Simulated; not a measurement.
# FeSi2 (Linzhiite) (P4/mmm): a series of runs

The runs below take FeSi2 (Linzhiite) through relaxation of cell and atoms, with PBEsol.

Everything below comes from runs of the program. Logs are shortened: lines on timing, memory, paths and dates and some standing lists are left out, and cuts for length are marked.

**1. The structure**

It takes space group P4/mmm (No. 123, tetragonal). Conventional cell: a = 2.684 Å, b = 2.684 Å, c = 5.128 Å, α = 90.00°, β = 90.00°, γ = 90.00°. Around Fe (site symmetry 4/mmm) lie 8 Si at 2.35 Å and 4 Fe at 2.68 Å. Si (site symmetry 4mm) has 4 Fe at 2.35 Å and 5 Si at 2.36 to 2.68 Å as nearest neighbours.

**2. Relaxation of cell and atoms, PBEsol, collinear spin, ferromagnetic start**

The input, input.yaml:

```yaml
crystal:
  lattice:
    - [2.684, 0.0, 0.0]
    - [0.0, 2.684, 0.0]
    - [0.0, 0.0, 5.128]
  atoms:
    - { symbol: Fe, position: [0.0, 0.0, 0.0], spin: 3.0 }
    - { symbol: Si, position: [0.5, 0.5, 0.73] }
    - { symbol: Si, position: [0.5, 0.5, 0.27] }
kpoints:
  mp_grid: { grid: [10, 10, 5] }
scf:
  occupations: { method: fermi_dirac, width: 0.05 }
hamiltonian:
  xc: pbesol
  pseudopotentials: { kind: all_electron, lapw: { basis_error: 0.002 } }
magnetization:
  spin_polarized: true
output:
  forces: true
  stress: true
relax:
  f_tol: 0.01
  max_steps: 60
  cell: {}
```

Potentials or basis: all-electron LAPW, scalar-relativistic.

Launch:

```bash
$ dft run input.yaml --threads 4 --pin off --max-ram 12288MiB --backend cpu --events-out ev --progress --plain --runs-dir out
```

Log:

```text
Warning: RAYON_NUM_THREADS=4 ignored (pool sized by the plan → 4); use --threads N
The last accepted step is kept in <dir> (removed where the run ends without a failure and the disk answers)
LAPW: plane waves up to 8.659 Å⁻¹, error target 2.0e-3 eV per atom; small_component_spin mean_spin; Si in spheres of 1.040 Å, 12 of its electrons in bands, Dirac shells []; Fe in spheres of 1.239 Å, 16 of its electrons in bands, Dirac shells [] (how accurate: hamiltonian.pseudopotentials.lapw.basis_error, Limitations)
Engine: dft, x86_64-unknown-linux-gnu
Pseudopotentials: kind: all_electron
Pseudopotential: Fe, LAPW, valence charge 16, lapw/all_electron/scalar/gaussian/Fe, Koelling and Harmon's equation, gaussian nucleus
Pseudopotential: Si, LAPW, valence charge 12, lapw/all_electron/scalar/gaussian/Si, Koelling and Harmon's equation, gaussian nucleus
Functional definition: PBEsol
  exchange = pbesol_x
  correlation = pbesol_c
Crystal: 3 atoms, lattice volume = 36.941 Å³
Basis set: ecut = 285.69363975539176 eV, 403 PW (Γ), exchange–correlation at level 2
Bands: 26, of which v1, the nominal top of the filled ones, is band 20 counted from 1 (19 counted from 0)
Symmetry: 16 space group operations
Space group: P4/mmm (ITA 123), of the structure as read, at distance tolerance 3.3e-5 Å
Magnetic group: BNS 123.339 (UNI 999), of the structure as read, at distance tolerance 3.3e-5 Å
k-points: 63 of 500
Non-local potential: Fe, projectors of the file, none
Non-local potential: Si, projectors of the file, none
Initial density: superposition of atomic densities (chi_scale 0.1, normalization cell)
Starting moments: Σ|m| = 3 μB on 1 of 3 sites
Initial wavefunctions: plane waves of lowest kinetic energy (no species holds an atomic orbital)
Functional: x = pbesol(κ = 0.804, μ = 0.12345679012345678), c = pbesol(β = 0.046)
iter 1 solved again at ethr=9.52e-3 eV; its pass at ethr=1.00e-1 eV (dr2=3.81e0 eV) is discarded
SCF iter   1: F=—  HF=-50359.402979 eV  |F-HF|=—  |Δ(HF+E_count)|=         —  Δρ=5.52e-2 (↑2.78e-2 ↓5.52e-2)  dr2=3.81e0  dr2_m=3.97e-1  M=1.421 μB ∫|m|=1.943 μB  β_m=0.30  ethr=9.52e-3  ⟨swp⟩=2.0  Hψ=22191  notcnv=0
Mixer restart at iter 1: flushing history
preconditioner: auto → Kerker (q_TF=auto, 2.765 Å⁻¹)  [metal: Δε(μ)=0.027 eV  Ē_g=9.526 eV  σ=0.050 eV  W_gap=0.14  n_scr=16 (ndim 8)  ℏωp=24.4 eV  f_vac=0.000  D(μ)=1.81/eV (n_scr^D=16)]
spin=Collinear: Kerker preconditioning applied to the charge; magnetization (m = ρ↑ − ρ↓) channel mixes plain (no charge-response kernel on spin).
SCF iter   2: F=—  HF=-50359.456573 eV  |F-HF|=—  |Δ(HF+E_count)|=   5.36e-2  Δρ=4.10e-2 (↑2.32e-2 ↓4.10e-2)  dr2=2.06e0  dr2_m=2.43e-1  M=1.331 μB ∫|m|=1.826 μB  β_m=0.65  ethr=9.52e-3  ⟨swp⟩=2.0  Hψ=9453  notcnv=0
SCF iter   3: F=—  HF=-50360.312463 eV  |F-HF|=—  |Δ(HF+E_count)|=   8.56e-1  Δρ=3.34e-2 (↑1.43e-2 ↓3.34e-2)  dr2=2.43e0  dr2_m=4.01e-2  M=0.962 μB ∫|m|=1.328 μB  β_m=0.51  ethr=5.14e-3  ⟨swp⟩=2.6  Hψ=9551  notcnv=0
iter 4 solved again at ethr=6.02e-5 eV; its pass at ethr=5.14e-3 eV (dr2=2.41e-2 eV) is discarded
SCF iter   4: F=—  HF=-50359.708341 eV  |F-HF|=—  |Δ(HF+E_count)|=   6.04e-1  Δρ=1.10e-2 (↑1.10e-2 ↓7.16e-3)  dr2=2.42e-2  dr2_m=2.36e-2  M=0.486 μB ∫|m|=0.929 μB  β_m=0.58  ethr=6.02e-5  ⟨swp⟩=2.3  Hψ=16797  notcnv=0  defer=2
SCF iter   5: F=—  HF=-50359.942184 eV  |F-HF|=—  |Δ(HF+E_count)|=         —  Δρ=1.16e-2 (↑1.16e-2 ↓4.85e-3)  dr2=1.96e-1  dr2_m=9.41e-3  M=0.152 μB ∫|m|=0.324 μB  β_m=0.75  ethr=6.02e-5  ⟨swp⟩=3.0  Hψ=10689  notcnv=0
Mixer restart at iter 5: flushing history
SCF iter   6: F=—  HF=-50360.038847 eV  |F-HF|=—  |Δ(HF+E_count)|=         —  Δρ=1.02e-2 (↑6.16e-3 ↓1.02e-2)  dr2=1.23e-1  dr2_m=1.53e-3  M=0.155 μB ∫|m|=0.264 μB  β_m=0.75  ethr=6.02e-5  ⟨swp⟩=3.0  Hψ=10909  notcnv=0
the basis was enlarged: its passes take 612.9 KiB over the memory plan, 4 of 4 planned eigensolver slots
SCF iter   7: F=—  HF=-50359.943145 eV  |F-HF|=—  |Δ(HF+E_count)|=   9.57e-2  Δρ=5.96e-3 (↑5.96e-3 ↓2.01e-3)  dr2=6.02e-2  dr2_m=1.81e-3  M=0.131 μB ∫|m|=0.214 μB  β_m=0.77  ethr=6.02e-5  ⟨swp⟩=3.0  Hψ=10658  notcnv=0
SCF iter   8: F=—  HF=-50359.926344 eV  |F-HF|=—  |Δ(HF+E_count)|=   1.68e-2  Δρ=8.96e-4 (↑8.86e-4 ↓8.96e-4)  dr2=9.65e-4  dr2_m=2.06e-4  M=0.108 μB ∫|m|=0.155 μB  β_m=0.85  ethr=6.02e-5  ⟨swp⟩=2.8  Hψ=9573  notcnv=0
SCF iter   9: F=—  HF=-50359.926303 eV  |F-HF|=—  |Δ(HF+E_count)|=   4.11e-5  Δρ=4.81e-4 (↑3.98e-4 ↓4.81e-4)  dr2=3.91e-5  dr2_m=6.20e-5  M=0.086 μB ∫|m|=0.118 μB  β_m=0.92  ethr=2.41e-6  ⟨swp⟩=2.5  Hψ=8907  notcnv=0
SCF iter  10: F=—  HF=-50359.926392 eV  |F-HF|=—  |Δ(HF+E_count)|=   8.84e-5  Δρ=2.78e-4 (↑1.96e-4 ↓2.78e-4)  dr2=4.43e-5  dr2_m=1.66e-5  M=0.064 μB ∫|m|=0.085 μB  β_m=0.96  ethr=9.77e-8  ⟨swp⟩=3.0  Hψ=9743  notcnv=0
SCF iter  11: F=—  HF=-50359.926465 eV  |F-HF|=—  |Δ(HF+E_count)|=   7.35e-5  Δρ=1.61e-4 (↑8.64e-5 ↓1.61e-4)  dr2=9.09e-5  dr2_m=1.39e-6  M=0.031 μB ∫|m|=0.041 μB  β_m=0.94  ethr=9.77e-8  ⟨swp⟩=3.0  Hψ=9676  notcnv=0
[... 50 lines left out ...]
preconditioner: auto → none  [metal: Δε(μ)=0.029 eV  Ē_g=8.993 eV  σ=0.050 eV  W_gap=0.14  n_scr=2 (ndim 8)  ℏωp=24.6 eV  f_vac=0.000  D(μ)=1.28/eV (n_scr^D=8)]
SCF iter   2: F=—  HF=-50359.930818 eV  |F-HF|=—  |Δ(HF+E_count)|=   1.19e-7  Δρ=9.89e-6 (↑9.89e-6 ↓9.88e-6)  dr2=7.84e-7  dr2_m=1.92e-14  M=0.000 μB ∫|m|=0.000 μB  β_m=0.34  ethr=1.48e-9  ⟨swp⟩=3.0  Hψ=9678  notcnv=0
iter 3 solved again at ethr=3.35e-11 eV; its pass at ethr=1.48e-9 eV (dr2=1.34e-8 eV) is discarded
SCF iter   3: F=—  HF=-50359.930818 eV  |F-HF|=—  |Δ(HF+E_count)|=   2.11e-7  Δρ=3.55e-6 (↑3.55e-6 ↓3.55e-6)  dr2=1.34e-8  dr2_m=1.89e-14  M=0.000 μB ∫|m|=0.000 μB  β_m=0.43  ethr=3.35e-11  ⟨swp⟩=2.0  Hψ=15534  notcnv=0
SCF iter   4: F=-50359.930818 eV  HF=-50359.930818 eV  |F-HF|=1.23e-8  |Δ(HF+E_count)|=  7.57e-10  Δρ=1.67e-6 (↑1.66e-6 ↓1.67e-6)  dr2=7.22e-9  dr2_m=4.04e-15  M=0.000 μB ∫|m|=0.000 μB  ethr=3.35e-11  ⟨swp⟩=2.6  Hψ=8831  notcnv=0
the starting moments were not kept: the SCF closed with an absolute magnetisation of 5.2e-6 μB, where they sum to 3 μB in size (1 site). That is at most 0.1 of that sum. Measured as dr2_m measures the in/out step, that magnetisation stands 5.1e-12 eV from none, at or under the dr2_threshold of 1.0e-7 eV: it is no larger than a step whose dr2_m would equal this threshold.
SCF 4 converged in 4 iterations: F = -50359.930818 eV  dr2 = 7.22e-9
relax step   4: F+E_penalty+E_count = -50359.93081801 eV  Δ(F+E_penalty+E_count) = -2.289e-6 eV  max|allowed force component| = 1.140e-3 eV/Å  Δτ_max = 0.0002 Å  P = -0.008 GPa  Ω = 36.599 Å³  (4 SCF iters, accepted)
iter 1 solved again at ethr=4.25e-12 eV; its pass at ethr=1.00e-1 eV (dr2=1.70e-9 eV) is discarded
SCF iter   1: F=—  HF=-50359.930816 eV  |F-HF|=—  |Δ(HF+E_count)|=         —  Δρ=1.21e-6 (↑1.21e-6 ↓1.21e-6)  dr2=1.21e-9  dr2_m=1.78e-14  M=0.000 μB ∫|m|=0.000 μB  β_m=0.65  ethr=4.25e-12  ⟨swp⟩=5.3  Hψ=20771  notcnv=0  reapply=48
SCF iter   2: F=—  HF=-50359.930816 eV  |F-HF|=—  |Δ(HF+E_count)|=   1.53e-9  Δρ=4.11e-7 (↑4.05e-7 ↓4.11e-7)  dr2=1.59e-10  dr2_m=1.63e-14  M=0.000 μB ∫|m|=0.000 μB  β_m=0.51  ethr=3.02e-12  ⟨swp⟩=3.0  Hψ=9283  notcnv=0
SCF iter   3: F=-50359.930816 eV  HF=-50359.930816 eV  |F-HF|=2.44e-9  |Δ(HF+E_count)|=   1.78e-9  Δρ=6.29e-7 (↑6.23e-7 ↓6.29e-7)  dr2=1.29e-9  dr2_m=3.56e-15  M=0.000 μB ∫|m|=0.000 μB  ethr=1.95e-12 (applied; sched 1.00e-12)  ⟨swp⟩=3.0  Hψ=9093  notcnv=0
the starting moments were not kept: the SCF closed with an absolute magnetisation of 4.9e-6 μB, where they sum to 3 μB in size (1 site). That is at most 0.1 of that sum. Measured as dr2_m measures the in/out step, that magnetisation stands 4.5e-12 eV from none, at or under the dr2_threshold of 1.0e-7 eV: it is no larger than a step whose dr2_m would equal this threshold.
SCF 5 converged in 3 iterations: F = -50359.930816 eV  dr2 = 1.29e-9
relax step   5: F+E_penalty+E_count = -50359.93081597 eV  Δ(F+E_penalty+E_count) = +2.042e-6 eV  max|allowed force component| = 1.073e-3 eV/Å  Δτ_max = 0.0000 Å  P = -0.008 GPa  Ω = 36.599 Å³  stress off target by 8.79e-3 GPa  SCF on the basis re-selected at this cell (its energy is not comparable with the rows above)  (3 SCF iters)
basis re-selected at this cell: Δ(F+E_penalty+E_count) = +2.042e-6 eV, ΔP = +0.000 GPa vs the last step (what re-selecting the basis moved, after the strain that the cell walked since its last selection, with what the two solves' SCF thresholds leave and, on support functions, any second-order correction that the steps lacked; it is no measure of the basis error at this ecutwfc). This SCF's stress stands 8.79e-3 GPa from its target on what of the cell is left free (relax.cell.stress_tol is 5.00e-2 GPa) and its largest allowed force component is 1.07e-3 eV/Å (relax.f_tol is 1.00e-2 eV/Å): within both
SCF converged after 3 iterations
Magnetization: 0.0000 μB (20.0000 up, 20.0000 down)
Absolute magnetization: 0.0000 μB (∫|ρ↑−ρ↓|)
Spin contamination: 0.0000 ħ² per cell (⟨S²⟩ above its minimum at these occupations)
Per-site moments (μB) at R_I (Å): [(3.9989517084393356e-6, 1.235001797455461), (-8.354138891775165e-8, 1.036705178441619), (-8.354138891775165e-8, 1.036705178441619)]
Free energy (F): -50359.930816 eV
Harris-Foulkes:  -50359.930816 eV  (|F-HF|=2.44e-9)
Internal energy: -50359.920712 eV  (E = F + TS)
E sigma→0 (E₀):  -50359.925764 eV
Entropy (-TS):   -0.010104 eV (-3.368 meV/atom)
Fermi energy:    15.808999 eV
--- Per-component energies (eV) ---
  E_band       = -1557.624291
  E_kinetic    = 50872.153529
  E_xc         = -2601.769732
  E_electrostatic = -98630.304509  (all electrons and nuclei)
  E_smearing   = -0.010104  (= −TS)
  E_closure    = 0.000000  (closes the sum)
  E_atoms      = -50337.121189  (free atoms, spherical and without spin; not in F)
  Σ components = -50359.930816   (vs F -50359.930816, Δ=0.00e0)
  Basis errors (estimates in eV, not in F): energy 7.7e-4 per atom: plane waves 6.9e-4 (3.9e-4 summed), levels above the bands 1.3e-33, relativity 1.1e-8, radial functions 7.8e-5, core shells 4.6e-9; eigenvalues (radial functions only) 1.4e-6; not estimated: angular momenta, meshes, grids; target (lapw.basis_error) 2.0e-3; muffin-tin radii Si 1.037 Å, Fe 1.235 Å
--- Forces (eV/Å), atoms counted from 1 ---
  atom   1  Fe    -0.00000000     0.00000000     0.00000000
  atom   2  Si     0.00000000     0.00000000     0.00107270
  atom   3  Si     0.00000000     0.00000000    -0.00107270
  max |Σ_I F_I| component: 2.17e-19 eV/Å
--- Stress (GPa, compression-positive) ---
       -0.008794       0.000000       0.000000
        0.000000      -0.008794       0.000000
        0.000000       0.000000      -0.006302
  P = ⅓ Tr σ = -0.0080 GPa (-0.080 kbar)
--- Relaxed structure (4 steps of the walk, 4 accepted, 1 SCFs on fresh bases) ---
  F+E_penalty+E_count = -50359.93081597 eV   max|allowed force component| = 1.073e-3 eV/Å   (the final SCF, on the basis selected at the relaxed cell)
  cell:  # Å, volume = 36.5992 Å³
    - [2.6779928191199316, -4.122755673641266e-35, 0.0]
    - [-4.122755673641266e-35, 2.6779928191199316, 0.0]
    - [0.0, 0.0, 5.1033238350275685]
  atoms:
    - { symbol: Fe, position: [3.854079838761597e-37, -4.554821627627343e-37, 1.4095192049993557e-20] }
    - { symbol: Si, position: [0.5, 0.5, 0.7282464563830072] }
    - { symbol: Si, position: [0.5, 0.5, 0.27175354361699267] }
```

It took 54 s on 4 threads of Intel Xeon Platinum 8259CL at 2.50GHz (Skylake/Cascade Lake), shared host; peak memory 0.66 GiB.

What came out:

* Free energy: -50359.9308 eV
* Relaxed volume: 12.20 Å³/atom
* Relaxed cell: a = 2.678 Å, b = 2.678 Å, c = 5.103 Å, α = 90.00°, β = 90.00°, γ = 90.00°
* Space group after relaxing (to 0.05 Å): P4/mmm (No. 123)
* Energy gained by relaxing: 1.5 meV/atom
* Ionic steps: 5
* Pressure after relaxing: 0.0 GPa
* Net moment: 0.00 μB per cell
* Absolute moment: 0.00 μB per cell

Step by step:
```csv
step,energy change (eV),largest force (eV/Å),volume (Å³)
1,0.0000,0.2523,36.94
2,-0.0042,0.0325,36.67
3,-0.0044,0.0070,36.60
4,-0.0044,0.0011,36.60
5,-0.0044,0.0011,36.60
```

Final structure:
```yaml
crystal:
  lattice:
    - [2.67799, 0.00000, 0.00000]
    - [0.00000, 2.67799, 0.00000]
    - [0.00000, 0.00000, 5.10332]
  atoms:
    - { symbol: Fe, position: [0.00000, 0.00000, 0.00000] }
    - { symbol: Si, position: [0.50000, 0.50000, 0.72825] }
    - { symbol: Si, position: [0.50000, 0.50000, 0.27175] }
```

Caveat: the starting moments collapsed, and a magnetic state may lie lower; the starting moments weren't kept.

**3. Relaxation of cell and atoms, PBEsol, collinear spin, ferromagnetic start, target pressure 5 GPa, at which the enthalpy is minimised**

Edit input.yaml of step 2 so:

```diff
@@ -24,2 +24,2 @@
   max_steps: 60
-  cell: {}
+  cell: { p_target: 5 }
```

Potentials or basis: all-electron LAPW, scalar-relativistic.

Launch:

```bash
$ dft run input.yaml --threads 4 --pin off --max-ram 12288MiB --backend cpu --events-out ev --progress --plain --runs-dir out
```

It took 54 s on 4 threads of Intel Xeon Platinum 8259CL at 2.50GHz (Skylake/Cascade Lake), shared host; peak memory 0.65 GiB.

It converged, with:

```
Free energy                                            : -50359.9175 eV
Relaxed volume                                         : 11.91 Å³/atom
Relaxed cell                                           : a = 2.654 Å, b = 2.654 Å, c = 5.073 Å, α = 90.00°, β = 90.00°, γ = 90.00°
Space group after relaxing (to 0.05 Å)                 : P4/mmm (No. 123)
Energy change on relaxing (the enthalpy is what falls) : +3.0 meV/atom
Ionic steps                                            : 5
Pressure after relaxing                                : 5.0 GPa
Net moment                                             : 0.00 μB per cell
Absolute moment                                        : 0.00 μB per cell
```

The path:
| step | energy change (eV) | largest force (eV/Å) | volume (Å³) |
| --- | --- | --- | --- |
| 1 | 0.0000 | 0.2523 | 36.94 |
| 2 | 0.0015 | 0.0758 | 36.04 |
| 3 | 0.0095 | 0.0059 | 35.71 |
| 4 | 0.0090 | 0.0001 | 35.72 |
| 5 | 0.0090 | 0.0002 | 35.72 |

Final structure:
```cif
data_structure
_symmetry_space_group_name_H-M 'P 1'
_symmetry_Int_Tables_number 1
_cell_length_a 2.6537
_cell_length_b 2.6537
_cell_length_c 5.0728
_cell_angle_alpha 90.000
_cell_angle_beta 90.000
_cell_angle_gamma 90.000
_cell_volume 35.72
loop_
_atom_site_label
_atom_site_type_symbol
_atom_site_fract_x
_atom_site_fract_y
_atom_site_fract_z
_atom_site_occupancy
Fe1 Fe 0.00000 0.00000 0.00000 1
Si1 Si 0.50000 0.50000 0.72753 1
Si2 Si 0.50000 0.50000 0.27247 1
```

Caveat: the starting moments collapsed, and a magnetic state may lie lower; the starting moments weren't kept.

**4. Relaxation of cell and atoms, PBEsol, collinear spin, ferromagnetic start, target pressure 10 GPa, at which the enthalpy is minimised**

Edit input.yaml of step 3 so:

```diff
@@ -24,2 +24,2 @@
   max_steps: 60
-  cell: { p_target: 5 }
+  cell: { p_target: 10 }
```

Launch:

```bash
$ dft run input.yaml --threads 4 --pin off --max-ram 12288MiB --backend cpu --events-out ev --progress --plain --runs-dir out
```

Wall time 54 s (4 threads of Intel Xeon Platinum 8259CL at 2.50GHz (Skylake/Cascade Lake), shared host); peak memory 0.65 GiB.

The run converged. Its results:

| Item | Value |
| --- | --- |
| Free energy | -50359.8815 eV |
| Relaxed volume | 11.65 Å³/atom |
| Relaxed cell | a = 2.632 Å, b = 2.632 Å, c = 5.046 Å, α = 90.00°, β = 90.00°, γ = 90.00° |
| Space group after relaxing (to 0.05 Å) | P4/mmm (No. 123) |
| Energy change on relaxing (the enthalpy is what falls) | +15.0 meV/atom |
| Ionic steps | 5 |
| Pressure after relaxing | 10.0 GPa |
| Net moment | 0.00 μB per cell |
| Absolute moment | 0.00 μB per cell |

The path:
```tsv
step	energy change (eV)	largest force (eV/Å)	volume (Å³)
1	0.0000	0.2523	36.94
2	0.0224	0.1944	35.41
3	0.0476	0.0036	34.91
4	0.0450	0.0005	34.95
5	0.0450	0.0005	34.95
```

Final structure:
```xyz
3
Lattice="2.6319 0.0000 0.0000 0.0000 2.6319 0.0000 0.0000 0.0000 5.0456" Properties=species:S:1:pos:R:3 pbc="T T T"
Fe    0.0000    0.0000    0.0000
Si    1.3159    1.3159    3.6676
Si    1.3159    1.3159    1.3780
```

Caveat: the starting moments collapsed, and a magnetic state may lie lower; the starting moments weren't kept.

**5. Relaxation of cell and atoms, PBEsol, collinear spin, ferromagnetic start, target pressure 20 GPa, at which the enthalpy is minimised**

Edit input.yaml of step 4 so:

```diff
@@ -24,2 +24,2 @@
   max_steps: 60
-  cell: { p_target: 10 }
+  cell: { p_target: 20 }
```

Launch:

```bash
$ dft run input.yaml --threads 4 --pin off --max-ram 12288MiB --backend cpu --events-out ev --progress --plain --runs-dir out
```

Run time: 56 s. Hardware: 4 threads of Intel Xeon Platinum 8259CL at 2.50GHz (Skylake/Cascade Lake), shared host; peak memory 0.64 GiB.

It converged, with:

```
Free energy                                            : -50359.7589 eV
Relaxed volume                                         : 11.21 Å³/atom
Relaxed cell                                           : a = 2.594 Å, b = 2.594 Å, c = 4.998 Å, α = 90.00°, β = 90.00°, γ = 90.00°
Space group after relaxing (to 0.05 Å)                 : P4/mmm (No. 123)
Energy change on relaxing (the enthalpy is what falls) : +55.8 meV/atom
Ionic steps                                            : 5
Pressure after relaxing                                : 20.0 GPa
Net moment                                             : 0.00 μB per cell
Absolute moment                                        : 0.00 μB per cell
```

The path:
```tsv
step	energy change (eV)	largest force (eV/Å)	volume (Å³)
1	0.0000	0.2523	36.94
2	0.1141	0.4637	34.17
3	0.1777	0.0326	33.54
4	0.1675	0.0014	33.62
5	0.1675	0.0013	33.62
```

Final structure:
```
Fe Si
1.0
     2.59364    0.00000    0.00000
     0.00000    2.59364    0.00000
     0.00000    0.00000    4.99842
Fe Si
1 2
Cartesian
  0.0000 0.0000 0.0000
  1.2968 1.2968 3.6278
  1.2968 1.2968 1.3706
```

Caveat: the starting moments collapsed, and a magnetic state may lie lower; the starting moments weren't kept.

**6. Relaxation of cell and atoms, PBEsol, collinear spin, ferromagnetic start, target pressure 30 GPa, at which the enthalpy is minimised**

Edit input.yaml of step 5 so:

```diff
@@ -24,2 +24,2 @@
   max_steps: 60
-  cell: { p_target: 20 }
+  cell: { p_target: 30 }
```

Potentials or basis: all-electron LAPW, scalar-relativistic.

Launch:

```bash
$ dft run input.yaml --threads 4 --pin off --max-ram 12288MiB --backend cpu --events-out ev --progress --plain --runs-dir out
```

Wall time 62 s (4 threads of Intel Xeon Platinum 8259CL at 2.50GHz (Skylake/Cascade Lake), shared host); peak memory 0.65 GiB.

The run converged. Its results:

```
Free energy                                            : -50359.5858 eV
Relaxed volume                                         : 10.84 Å³/atom
Relaxed cell                                           : a = 2.561 Å, b = 2.561 Å, c = 4.958 Å, α = 90.00°, β = 90.00°, γ = 90.00°
Space group after relaxing (to 0.05 Å)                 : P4/mmm (No. 123)
Energy change on relaxing (the enthalpy is what falls) : +113.6 meV/atom
Ionic steps                                            : 6
Pressure after relaxing                                : 30.0 GPa
Net moment                                             : 0.00 μB per cell
Absolute moment                                        : 0.00 μB per cell
```

The path:
```csv
step,energy change (eV),largest force (eV/Å),volume (Å³)
1,0.0000,0.2523,36.94
2,0.2792,0.7799,32.96
3,0.3547,0.0794,32.43
4,0.3394,0.0013,32.51
5,0.3407,0.0013,32.51
6,0.3407,0.0007,32.51
```

Final structure:
```
CELL_PARAMETERS angstrom
2.56057 0.00000 0.00000
0.00000 2.56057 0.00000
0.00000 0.00000 4.95805
ATOMIC_POSITIONS crystal
Fe 0.00000 0.00000 0.00000
Si 0.50000 0.50000 0.72482
Si 0.50000 0.50000 0.27518
```

Caveat: the starting moments collapsed, and a magnetic state may lie lower; the starting moments weren't kept.
